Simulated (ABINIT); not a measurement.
CrB2:

```xyz
3
Lattice="2.9700 0.0000 0.0000 -1.4850 2.5721 0.0000 0.0000 0.0000 3.0700" Properties=species:S:1:pos:R:3 pbc="T T T"
Cr    0.0000    0.0000    0.0000
B     1.4850    0.8574    1.5350
B     0.0000    1.7147    1.5350
```

Base run:

| Property | Result |
| --- | --- |
| Program | ABINIT 10.8.3 (patched build) |
| Functional | LDA |
| Potentials or basis | JTH PAW LDA v2.0 |
| Cutoff | 626 eV |
| k mesh | 8 × 8 × 7 |
| Occupations | fermi-dirac, width 0.05 eV |
| Spin | collinear spin, ferromagnetic start |
| Starting moments | [3.0, 0.0, 0.0] μB |

Its results: band gap on the k mesh none (metal or under the smearing width); pressure -18.4 GPa; net moment 0.81 μB per cell; site moments Cr +0.78; B -0.01 μB.

Q: The run is repeated on the same cell with these changes: k mesh from 8 × 8 × 7 to 6 × 6 × 5. What comes out?

A: Band gap on the k mesh none (metal or under the smearing width); pressure -16.3 GPa; net moment 1.23 μB per cell; site moments Cr +1.17; B -0.01 μB.

Caveats: some runs use coarse meshes; so large a pressure means that the cell lies far from this level's equilibrium, or that cutoff or potentials fall short; a cell with one magnetic atom can't hold antiferromagnetic order, which such compounds often take.

Not every run made on this cell is shown here.

Of two timed runs behind this (LDA single point; inputs of 3 atoms), the shorter took 25 s of wall time and the longer 50 s, on one thread of Arm Neoverse V1. Launch command: `abinit run.abi > log 2>&1`. The hosts were shared with other jobs.
